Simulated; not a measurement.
Runs of the program on SnAu (Yuanjiangite). Symmetry: P6_3/mmc, No. 194, hexagonal system. Conventional cell: a = 4.314 Å, b = 4.314 Å, c = 5.512 Å, α = 90.00°, β = 90.00°, γ = 120.00°. Au (site symmetry -3m) is surrounded by 2 Au at 2.76 Å and 6 Sn at 2.85 Å. Sn (site symmetry -6m2) has 6 Au at 2.85 Å as nearest neighbours.

| level | gap on the mesh (eV) | pressure (GPa) | relaxed volume (Å³/atom) |
| --- | --- | --- | --- |
| revPBE | none | 0.0 | (b) |
| BLYP | none | 0.0 | 26.09 |
| PBEsol | none | 0.0 | 22.58 |
| LDA | none | 0.0 | (a) |
| RPBE | none | 0.0 | 24.74 |

Alike in all rows: task relaxation of cell and atoms; potentials or basis built-in PAW; no spin polarisation; cell relaxed; k mesh 7 × 7 × 5; cutoff (eV) 420; smearing fermi-dirac 0.05 eV.

Problem. Estimate the missing entries.

Solution. (a) 21.96; (b) 24.53.

Caveats: the plane-wave basis is chosen anew once the cell has moved, so the energies of steps on either side of that aren't comparable; the PAW data sets come from PBE, with cores solved anew for the run's functional, which leaves a small shift of forces and pressure; the volume moved by over 15 % (some runs).

A k mesh can miss the band edges, and the runs leave out spin-orbit coupling on Au, Sn.

A gap of «none» marks a metal or a gap under the smearing width.

Runs at the PBE level aren't shown here.

Wall times with 4 atoms in the input: LDA cell relaxation, 10 s; PBEsol cell relaxation, 11 s; RPBE cell relaxation, 11 s; BLYP cell relaxation, 13 s; revPBE cell relaxation, 17 s. They ran on 2 threads of Arm Neoverse V2. This isn't a like-for-like benchmark. The hosts were shared with other jobs. The program was a development build.
